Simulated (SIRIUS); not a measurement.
CdTe under changes of volume

One of the cells (36.041 Å³/atom); the others are scaled copies at fixed shape and fractional positions:

```
Te Cd
1.0
     4.66395    0.00000    0.00000
    -2.33198    4.03910    0.00000
     0.00000    0.00000    7.65278
Te Cd
2 2
Cartesian
  2.3320 1.3464 6.6934
  0.0000 2.6927 2.8670
  2.3320 1.3464 3.8292
  0.0000 2.6927 0.0028
```

Measurements of this composition are mostly on another form, of space group No. 216.

| Property | Result |
| --- | --- |
| Program | SIRIUS 7.12.0 |
| Functional | PBEsol |
| Potentials or basis | all-electron FP-LAPW |
| Cutoff | 149 eV |
| Basis | apw+lo standard |
| k mesh | 7 × 7 × 4 |
| Occupations | fermi-dirac, width 0.05 eV |
| Spin | no spin polarisation |

```tsv
volume (Å³/atom)	energy over the lowest point (meV/atom)	gap on the mesh (eV)
33.214	3.25	0.77
33.921	0.00	0.70
34.628	1.17	0.64
36.041	?	?
36.748	22.09	0.46
37.454	34.72	0.41
```

**Question.** What does the run at 36.041 Å³/atom give?

**Answer.** Energy over the lowest point 12.27 meV/atom; gap on the mesh 0.52 eV.

Worked out: A Birch-Murnaghan fit of order 3 (a polynomial in V^(-2/3)) to the other rows has its minimum at 34.12 Å³/atom with B0 = V·E''(V) = 39 GPa and B' = 3.5 at fixed shape and positions, which overstates the stiffness. It gives 12.23 meV/atom at 36.041 Å³/atom, against the run's 12.27. A straight line through the other rows of the gap, of slope -3 eV per unit of ln V (its deformation potential), gives 0.52 eV, against the run's 0.52.

Energies are extrapolated to zero smearing.

Caveats: spin-orbit coupling is left out, which moves the levels of the heavy elements.

Cost: 6 timed runs behind this (PBEsol equation of state; inputs of 4 atoms) took 1.9 to 2.2 min of wall time each (median 2 min), on one thread of Intel Xeon 6975P-C (Granite Rapids). The hosts were shared with other jobs, which can slow a run.
